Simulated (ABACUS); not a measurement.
ZrH:

```
Zr H
1.0
     3.24279    0.00000    0.00000
     0.00000    3.24279    0.00000
     0.00000    0.00000    4.94800
Zr H
2 2
Cartesian
  1.6214 0.0000 2.4740
  0.0000 1.6214 0.0000
  0.0000 0.0000 1.2370
  0.0000 0.0000 3.7110
```

| Item | Value |
| --- | --- |
| Program | ABACUS 3.10.1 |
| Task | single point |
| Functional | PBE |
| Potentials or basis | PseudoDojo NC SR 0.4.1 PBE standard |
| Cutoff | 993 eV |
| Density cutoff | 3973 eV |
| Basis | plane waves |
| k mesh | 8 × 8 × 6 |
| Occupations | fermi-dirac, width 0.05 eV |
| Spin | no spin polarisation |

On this cell: pressure 1.0 GPa; largest force under 0.003 eV/Å; band gap on the k mesh none (metal or under the smearing width).

The same run follows on a disturbed copy (atoms moved at random, drawn with an rms of 0.05 Å):

```xyz
4
Lattice="3.2428 0.0000 0.0000 0.0000 3.2428 0.0000 0.0000 0.0000 4.9480" Properties=species:S:1:pos:R:3 pbc="T T T"
Zr    1.6441    0.0260    2.4311
Zr   -0.0202    1.5571   -0.0141
H    -0.0141   -0.0038    1.2875
H    -0.0455   -0.0177    3.7297
```

Task: What does the disturbed cell give?

Result: The energy (extrapolated to zero smearing) moves by +14.4 meV/atom; pressure 1.5 GPa; largest force 0.726 eV/Å; band gap on the k mesh none (metal or under the smearing width).

Forces in eV/Å, atoms in the order of the input:
```
Zr  -0.502 -0.237  0.468
Zr   0.062  0.563  0.182
H    0.197 -0.162 -0.430
H    0.243 -0.163 -0.219
```

Stress tensor (GPa, compression positive):
```
1.63 0.01 0.10
0.01 0.30 0.13
0.10 0.13 2.49
```

Caveats: there are fewer bands than atomic start orbitals, so a level may be missed at k points of high symmetry.

Run times: of two timed runs behind this (PBE single point; inputs of 4 atoms), the shorter needed 11 s of wall time and the longer 38 s, on 4 MPI ranks of AMD EPYC 9R45 (Zen 5). Launch command: `OMP_NUM_THREADS=1 mpirun -np 4 abacus > log`. The hosts were shared with other jobs, which can slow a run.
